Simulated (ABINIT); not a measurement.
# NbAl3 (I4/mmm) in ABINIT: further runs, part 2 of 2

ABINIT 10.8.3 (patched build). The steps go on from the part before.

## 3. Relaxation of cell and atoms, PBE+D3

Input file run.py:

```python
import json, os
import numpy as np
from ase.optimize import BFGS
from ase.filters import FrechetCellFilter
from ase.units import GPa
from ase.calculators.mixing import SumCalculator
from dftd3.ase import DFTD3
from ase.calculators.abinit import Abinit, AbinitProfile
from ase import Atoms

atoms = Atoms(['Nb', 'Al', 'Al', 'Al'],
              cell=[[-1.9169829227, 1.9169829227, 4.2924503537], [1.9169829227, -1.9169829227, 4.2924503537], [1.9169829227, 1.9169829227, -4.2924503537]],
              scaled_positions=[[0.0, 0.0, 0.0], [0.25, 0.75, 0.5], [0.75, 0.25, 0.5], [0.5, 0.5, 0.0]],
              pbc=True)

profile = AbinitProfile(command='abinit', pp_paths=[os.path.abspath('pseudos')])
params = dict(
    pps='pawxml', xc='PBE',
    chksymtnons=0,
    tolsym=1e-05,
    ecut=435.3822,
    pawecutdg=870.7644,
    pawxcdev=0,
    kptopt=1,
    ngkpt=[6, 6, 6],
    nshiftk=1,
    shiftk=[0.0, 0.0, 0.0],
    ixc=11,
    nband=15,
    occopt=3,
    tsmear=0.05,
    nstep=100,
    tolvrs=1e-09,
    prtwf=0,
    prtden=0,
    ecutsm=0.5,
)

atoms.calc = SumCalculator([Abinit(profile=profile, directory='run', **params), DFTD3(method='pbe', damping='d3zero')])
opt = BFGS(FrechetCellFilter(atoms), trajectory='opt.traj')
converged = opt.run(fmax=0.05, steps=30)
print('converged', converged)
print('cell (A)', np.round(atoms.cell[:], 5).tolist())
energy = atoms.get_potential_energy()
forces = atoms.get_forces()
stress = atoms.get_stress()
print(f'energy {energy:.6f} eV')
print('forces (eV/A)')
print(np.round(forces, 5))
print('stress (GPa, Voigt, tension positive)', np.round(stress / GPa, 4))
json.dump(dict(energy=energy, forces=forces.tolist(), stress=stress.tolist(), cell=atoms.cell.tolist(), frac=atoms.get_scaled_positions(wrap=False).tolist()), open('results.json', 'w'))
```

Potentials or basis: JTH PAW PBE v2.0.

On the command line:

```
$ python run.py
```

Standard output:

```text
Step          Energy          fmax
BFGS:    0    -1740.228394        0.217953
BFGS:    1    -1740.230259        0.190927
BFGS:    2    -1740.234784        0.012370
converged True
cell (A) [[-1.90788, 1.90788, 4.26713], [1.90788, -1.90788, 4.26713], [1.90788, 1.90788, -4.26713]]
energy -1740.234784 eV
forces (eV/A)
[[ 0.  0.  0.]
 [-0. -0. -0.]
 [ 0. -0. -0.]
 [-0. -0.  0.]]
stress (GPa, Voigt, tension positive) [-0.1016 -0.1016  0.1276 -0.     -0.     -0.    ]
```

abinit.in:

```text
chksymtnons 0
ecut 435.3822 eV
ecutsm 0.5
ixc 11
kptopt 1
natom 4
nband 15
ngkpt
6 6 6
nshiftk 1
nsppol 1
nstep 100
occopt 3
pawecutdg 870.7644 eV
pawxcdev 0
prtden 0
prtwf 0
shiftk
0.0 0.0 0.0
tolsym 1e-05
tolvrs 1e-09
tsmear 0.05 eV
#Definition of the unit cell
acell
1.00000000000000 1.00000000000000 1.00000000000000 Angstrom
rprim
-1.90787899931108 1.90787899931108 4.26713149331137
1.90787899931108 -1.90787899931108 4.26713149331137
1.90787899931108 1.90787899931108 -4.26713149331137
chkprim 0 # Allow non-primitive cells
#Definition of the atom types
ntypat 2
znucl 13 41
#Enumerate different atomic species
typat
 2 1 1 1
pseudos "./pseudos/Al.GGA_PBE-JTH.xml,
./pseudos/Nb.GGA_PBE-JTH.xml"
#Definition of the atoms
xcart
0.00000000000000 0.00000000000000 0.00000000000000
3.60536878993376 0.00000000000000 4.03185493264602
0.00000000000000 3.60536878993376 4.03185493264602
-0.00000000000000 0.00000000000000 8.06370986529204
chkexit 1 # abinit.exit file in the running directory terminates after the current SCF
```

abinit.abo:

```text
.Version 10.8.3 of ABINIT
 Symmetries : space group I4/m m m (#139); Bravais tI (body-center tetrag.)
================================================================================
 Values of the parameters that define the memory need of the present run
     intxc =       0    ionmov =       0      iscf =      17    lmnmax =      18
     lnmax =       6     mgfft =      36  mpssoang =       3    mqgrid =    3001
     natom =       4  nloc_mem =       2    nspden =       1   nspinor =       1
    nsppol =       1      nsym =      16    n1xccc =       1    ntypat =       2
    occopt =       3   xclevel =       2
       mpw =        1301          nfft =       46656          nkpt =          30
 PAW method is used; the additional fine FFT grid is defined by:
   mgfftf=        50    nfftf =    125000
================================================================================
================================================================================

--------------------------------------------------------------------------------
------------- Echo of variables that govern the present computation ------------
--------------------------------------------------------------------------------
 -outvars: echo values of preprocessed input variables --------
            acell      1.8897261259E+00  1.8897261259E+00  1.8897261259E+00 Bohr
              amu      2.69815390E+01  9.29063800E+01
          chkexit           1
          chkprim           0
      chksymtnons           0
             ecut      1.60000007E+01 Hartree
           ecutsm      5.00000000E-01 Hartree
              ixc          11
         kptrlatt        6    0    0      0    6    0      0    0    6
          kptrlen      4.32644255E+01
            natom           4
            nband          15
            ngfft          36      36      36
          ngfftdg          50      50      50
             nkpt          30
            nstep         100
             nsym          16
           ntypat           2
           occopt           3
        pawecutdg      3.20000015E+01 Hartree
         pawxcdev           0
           prtden           0
            prtwf           0
            rprim     -1.9078789993E+00  1.9078789993E+00  4.2671314933E+00
                       1.9078789993E+00 -1.9078789993E+00  4.2671314933E+00
                       1.9078789993E+00  1.9078789993E+00 -4.2671314933E+00
          spgroup         139
           tolvrs      1.00000000E-09
           tsmear      1.83746611E-03 Hartree
            typat      2  1  1  1
           useylm           1
           xangst      0.0000000000E+00  0.0000000000E+00  0.0000000000E+00
                       1.9078789993E+00  0.0000000000E+00  2.1335657467E+00
                      -1.1750094465E-16  1.9078789993E+00  2.1335657467E+00
                       0.0000000000E+00  0.0000000000E+00  4.2671314933E+00
[... 162 lines left out ...]

 cartesian forces (eV/Angstrom) at end:
    1      0.00000000000000    -0.00000000000000     0.00000000000000
    2      0.00000000000000     0.00000000000000     0.00000000000000
    3     -0.00000000000000    -0.00000000000000    -0.00000000000000
    4      0.00000000000000    -0.00000000000000     0.00000000000000
 frms,max,avg= 1.2407713E-29 2.3908879E-29   0.000E+00  0.000E+00  0.000E+00 e/A
 length scales=  1.889726125908  1.889726125908  1.889726125908 bohr
              =  1.000000000000  1.000000000000  1.000000000000 angstroms
 Fermi (or HOMO) energy (hartree) =   0.41214   Average Vxc (hartree)=  -0.40016
 Eigenvalues (hartree) for nkpt=  30  k points:
 kpt#   1, nband= 15, wtk=  0.00463, kpt=  0.0000  0.0000  0.0000 (reduced coord)
  -1.59189   -0.71666   -0.71666   -0.71091    0.02482    0.27046    0.30669    0.31093
   0.33311    0.33311    0.41314    0.47158    0.47158    0.48326    0.49470
      occupation numbers for kpt#   1
   2.00000    2.00000    2.00000    2.00000    2.00000    2.00000    2.00000    2.00000
   2.00000    2.00000    0.73506    0.00000    0.00000    0.00000    0.00000
 prteigrs : prtvol=0 or 1, do not print more k-points.

--- !EnergyTerms
iteration_state     : {dtset: 1, }
comment             : Components of total free energy in Hartree
kinetic             :  1.57800332014107E+01
hartree             :  1.59051588836548E+01
xc                  : -9.89488334991904E+00
Ewald energy        : -4.83655154860150E+01
psp_core            :  2.46788500355230E-01
local_psp           : -5.41627553524935E+01
PAW spherical_terms :  1.65842191998011E+01
internal            : -6.39069544032056E+01
'-kT*entropy'       : -1.08641008248205E-04
total_energy        : -6.39070630442139E+01
total_energy_eV     : -1.73899977634236E+03
...

--- !EnergyTermsDC
iteration_state     : {dtset: 1, }
comment             : '"Double-counting" decomposition of free energy'
band_energy         : -3.66468009890174E+00
Ewald energy        : -4.83655154860150E+01
psp_core            :  2.46788500355230E-01
xc_dc               : -1.46098467699127E+01
PAW spherical_terms :  2.48629633443365E+00
internal            : -6.39069575200406E+01
'-kT*entropy'       : -1.08641008248205E-04
total_energy_dc     : -6.39070661610488E+01
total_energy_dc_eV  : -1.73899986115576E+03
...

--- !EnergyTermsWithPAWCore
iteration_state     : {dtset: 1, }
comment             : 'Components of total free energy, including PAW core contributions'
Total energy        : -4.54851314891657E+03
Total energy DC     : -4.54851315203340E+03
Total energy (eV)   : -1.23771348140092E+05
Total energy DC (eV): -1.23771348224905E+05
...

 Cartesian components of stress tensor (hartree/bohr^3)
  sigma(1 1)= -1.35625687E-04  sigma(3 2)=  0.00000000E+00
  sigma(2 2)= -1.35625687E-04  sigma(3 1)=  0.00000000E+00
  sigma(3 3)= -1.40536766E-04  sigma(2 1)=  0.00000000E+00

-Cartesian components of stress tensor (GPa)         [Pressure=  4.0384E+00 GPa]
- sigma(1 1)= -3.99024546E+00  sigma(3 2)=  0.00000000E+00
- sigma(2 2)= -3.99024546E+00  sigma(3 1)=  0.00000000E+00
- sigma(3 3)= -4.13473442E+00  sigma(2 1)=  0.00000000E+00

== END DATASET(S) ==============================================================
================================================================================

 -outvars: echo values of variables after computation  --------
            acell      1.8897261259E+00  1.8897261259E+00  1.8897261259E+00 Bohr
           etotal     -6.3907066161E+01
            fcart      8.8888200183E-32 -0.0000000000E+00  3.9742841457E-32
                       8.8888200183E-32  4.6495366250E-31  2.4762847370E-31
                      -2.6666460055E-31 -4.6495366250E-31 -3.2711415661E-31
                       8.8888200183E-32 -0.0000000000E+00  3.9742841457E-32
            rprim     -1.9078789993E+00  1.9078789993E+00  4.2671314933E+00
                       1.9078789993E+00 -1.9078789993E+00  4.2671314933E+00
                       1.9078789993E+00  1.9078789993E+00 -4.2671314933E+00
           strten     -1.3562568664E-04 -1.3562568664E-04 -1.4053676640E-04
                       0.0000000000E+00  0.0000000000E+00  0.0000000000E+00
           xangst      0.0000000000E+00  0.0000000000E+00  0.0000000000E+00
                       1.9078789993E+00  0.0000000000E+00  2.1335657467E+00
                      -1.1750094465E-16  1.9078789993E+00  2.1335657467E+00
                       0.0000000000E+00  0.0000000000E+00  4.2671314933E+00
             xred      0.0000000000E+00  0.0000000000E+00  0.0000000000E+00
                       2.5000000000E-01  7.5000000000E-01  5.0000000000E-01
                       7.5000000000E-01  2.5000000000E-01  5.0000000000E-01
                       5.0000000000E-01  5.0000000000E-01  0.0000000000E+00
 Calculation completed.
```

Wall time 89 s (1 thread of Arm Neoverse V1, shared host); peak memory 0.13 GiB.

What came out:

| Quantity | Value |
| --- | --- |
| Free energy | -1740.2349 eV |
| Relaxed volume | 15.53 Å³/atom |
| Relaxed cell | a = 5.049 Å, b = 5.049 Å, c = 5.049 Å, α = 135.59°, β = 135.59°, γ = 64.61° |
| Space group after relaxing (to 0.05 Å) | I4/mmm (No. 139) |
| Energy gained by relaxing | 1.6 meV/atom |
| Ionic steps | 3 |
| Pressure after relaxing | 0.0 GPa |
| Band gap on the k mesh | none (metal or under the smearing width) |
| Valence electrons inside the program's atomic spheres | Nb 10.23; Al 0.78, 0.81 |
| Dispersion energy per atom | -0.309 eV |

Step by step:
```csv
step,energy change (eV),largest force (eV/Å),pressure (GPa),volume (Å³)
1,0.0000,0.0000,-1.94,63.10
2,-0.0019,0.0000,-1.69,62.97
3,-0.0064,0.0000,0.03,62.13
```

Final structure:
```xyz
4
Lattice="-1.9079 1.9079 4.2671 1.9079 -1.9079 4.2671 1.9079 1.9079 -4.2671" Properties=species:S:1:pos:R:3 pbc="T T T"
Nb    0.0000    0.0000    0.0000
Al    1.9079    0.0000    2.1336
Al    0.0000    1.9079    2.1336
Al    0.0000    0.0000    4.2671
```

Levels at points of the mesh, in eV from the Fermi level:
| k point | band 9 | band 10 | band 11 | band 12 | band 13 | band 14 |
| --- | --- | --- | --- | --- | --- | --- |
| (0.00, 0.00, 0.00) | -2.15 | -2.15 | 0.03 | 1.62 | 1.62 | 1.94 |
| (0.50, 0.00, 0.00) | -2.19 | -1.29 | -0.37 | 1.57 | 1.82 | 2.79 |
| (0.50, 0.50, 0.00) | -2.89 | -2.71 | -2.11 | 1.61 | 1.77 | 2.68 |
| (0.50, 0.50, 0.50) | -1.14 | -1.03 | -0.13 | -0.13 | 0.19 | 3.07 |

Caveat: the k mesh is coarse (spacing up to 0.39 Å⁻¹), so the values aren't converged; the log and the count of SCF iterations are those of the last ABINIT call alone; pairwise dispersion overbinds metals, which lowers pressure and volume.

## 4. Relaxation of cell and atoms, PBE+D3(BJ)

Edit run.py of step 3 so:

```diff
@@ -38,3 +38,3 @@
 
-atoms.calc = SumCalculator([Abinit(profile=profile, directory='run', **params), DFTD3(method='pbe', damping='d3zero')])
+atoms.calc = SumCalculator([Abinit(profile=profile, directory='run', **params), DFTD3(method='pbe', damping='d3bj')])
 opt = BFGS(FrechetCellFilter(atoms), trajectory='opt.traj')
```

On the command line:

```
$ python run.py
```

It took 89 s on 1 thread of Arm Neoverse V1, shared host; peak memory 0.13 GiB.

Results (log left out):

| Item | Value |
| --- | --- |
| Free energy | -1740.8513 eV |
| Relaxed volume | 15.42 Å³/atom |
| Relaxed cell | a = 5.038 Å, b = 5.038 Å, c = 5.038 Å, α = 135.62°, β = 135.62°, γ = 64.56° |
| Space group after relaxing (to 0.05 Å) | I4/mmm (No. 139) |
| Energy gained by relaxing | 3.3 meV/atom |
| Ionic steps | 3 |
| Pressure after relaxing | 0.0 GPa |
| Band gap on the k mesh | none (metal or under the smearing width) |
| Valence electrons inside the program's atomic spheres | Nb 10.24; Al 0.79, 0.81 |
| Dispersion energy per atom | -0.466 eV |

Stress tensor (GPa, compression positive):
```
 0.11  0.00  0.00
 0.00  0.11  0.00
 0.00  0.00 -0.08
```

Step by step:
```csv
step,energy change (eV),largest force (eV/Å),pressure (GPa),volume (Å³)
1,0.0000,0.0000,-2.90,63.10
2,-0.0037,0.0000,-2.52,62.90
3,-0.0133,0.0000,0.05,61.68
```

Final structure:
```
Nb Al
1.0
    -1.90271    1.90271    4.25962
     1.90271   -1.90271    4.25962
     1.90271    1.90271   -4.25962
Nb Al
1 3
Cartesian
  0.0000 0.0000 0.0000
  1.9027 0.0000 2.1298
  0.0000 1.9027 2.1298
  0.0000 0.0000 4.2596
```

Levels at points of the mesh, in eV from the Fermi level:
```tsv
k point	band 7	band 8	band 9	band 10	band 11	band 12	band 13	band 14	band 15
(0.00, 0.00, 0.00)	-2.89	-2.78	-2.16	-2.16	0.03	1.64	1.64	1.98	2.25
(0.50, 0.00, 0.00)	-4.48	-3.06	-2.20	-1.31	-0.37	1.59	1.83	2.81	2.91
(0.50, 0.50, 0.00)	-5.23	-4.09	-2.90	-2.71	-2.13	1.64	1.79	2.69	3.06
(0.50, 0.50, 0.50)	-3.30	-1.13	-1.13	-1.04	-0.13	-0.13	0.20	3.08	5.45
```

Caveat: the k mesh is coarse (spacing up to 0.39 Å⁻¹), so the values aren't converged; the log and the count of SCF iterations are those of the last ABINIT call alone; pairwise dispersion overbinds metals, which lowers pressure and volume.

## 5. The runs side by side

| level | dispersion computed by | gap on the mesh (eV) | pressure (GPa) | relaxed volume (Å³/atom) |
| --- | --- | --- | --- | --- |
| PBE | - | none | 0.0 | 16.00 |
| PBE+D3 | simple-dftd3 1.7.0 | none | 0.0 | 15.53 |
| PBE+D3(BJ) | simple-dftd3 1.7.0 | none | 0.0 | 15.42 |

Alike in all rows: task relaxation of cell and atoms; potentials or basis JTH PAW PBE v2.0; no spin polarisation; cell relaxed; k mesh 6 × 6 × 6; cutoff (eV) 435; smearing fermi-dirac 0.05 eV; the mesh is coarse, so values aren't converged.

Caveats: all runs use coarse meshes; pairwise dispersion overbinds metals, which lowers pressure and volume (some runs).

Absolute energies hang on the potentials; compare differences alone.
